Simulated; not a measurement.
This is a single-point calculation with a plane-wave code on SrHfO3 (Pm-3m) from a database of computed structures; the level of theory is r2SCAN. The geometry is the r2SCAN minimum.

```yaml
crystal:
  lattice:
    - [4.1180609414, 0.0, 0.0]
    - [0.0, 4.1180609414, 0.0]
    - [0.0, 0.0, 4.1180609414]
  atoms:
    - { symbol: Sr, position: [0.5, 0.5, 0.5] }
    - { symbol: Hf, position: [0.0, 0.0, 0.0] }
    - { symbol: O, position: [0.0, 0.5, 0.0] }
    - { symbol: O, position: [0.0, 0.0, 0.5] }
    - { symbol: O, position: [0.5, 0.0, 0.0] }
kpoints:
  mp_grid: { grid: [6, 6, 6] }
  band_path:
    path: [[0.0, 0.0, 0.0], [0.0, 0.5, 0.0], [0.5, 0.5, 0.0], [0.5, 0.5, 0.5]]
    npoints: 1
hamiltonian:
  xc: r2scan
scf:
  occupations: { method: fixed }
  n_extra_bands: 5
output:
  forces: true
  stress: true
  eigenvalues: true
```

Some lines of the output have been replaced by numbered gaps.
```
Functional definition: r2SCAN
Crystal: 5 atoms, lattice volume = 69.836 Å³
Basis set: ecut = 500 eV, 1791 PW (Γ)
Bands: 32, of which v1, the nominal top of the filled ones, is band 27 counted from 1 (26 counted from 0)
Symmetry: 48 space group operations
Space group: Pm-3m (ITA 221)
k-points: 20 of 216
Free energy (F): -21004.198215 eV
[1]
--- Stress (GPa, compression-positive) ---
[2]
--- Band table (eV; the first three rows and the last of 20) ---
[3]
```

The rows of the band table are 0: (0, 0, 0) = Γ, 1: (0, 0, 1/6), 2: (0, 0, 1/3), 19: (-1/2, -1/2, -1/2) = R.

Q: Fill in the blanks. They hold the Fermi energy and the band table, the stress.

A:
```
[1]
Fermi energy:    10.594025 eV
[2]
        0.007050       0.000000       0.000000
        0.000000       0.007050       0.000000
        0.000000       0.000000       0.007050
  P = ⅓ Tr σ = 0.0071 GPa (0.071 kbar)
[3]
  k-point 0: bands = […, 9.6029, 9.6029, 9.6029, 10.3772, 10.3772, 10.3772, 14.9647, 14.9647, 14.9647, 16.0282, …]
  k-point 1: bands = […, 9.3523, 9.3523, 9.4300, 9.5968, 10.2942, 10.2942, 15.0803, 15.5973, 15.5973, 16.5251, …]
  k-point 2: bands = […, 8.7015, 8.8736, 8.8736, 9.1213, 10.1987, 10.1987, 15.3521, 16.9320, 16.9320, 17.3127, …]
  k-point 19: bands = […, 7.0977, 7.0977, 7.0977, 10.5940, 10.5940, 10.5940, 17.4950, 17.4950, 17.4950, 19.4147, …]
```
The trailing digits, and the zero of the energies, depend on the potentials and thresholds.

The r2SCAN gap is indirect, 4.37 eV (R to Γ), below the direct gap of 4.59 eV at Γ. The mean stress is close to zero (0.01 GPa).

Command: `dft run input.yaml --threads 2 --pin off --max-ram 29491MiB --backend cpu --events-out ev --progress --plain --runs-dir out`. It took 2.9 s on 2 threads of AMD EPYC 7R13 Processor (Zen 3), on a shared host, load about 0.8 per core; peak host memory 0.66 GiB.

No spin polarisation and no zero-point or thermal motion.

No spin-orbit coupling is included; it can move band edges with weight on the heavy atoms by tenths of an eV.
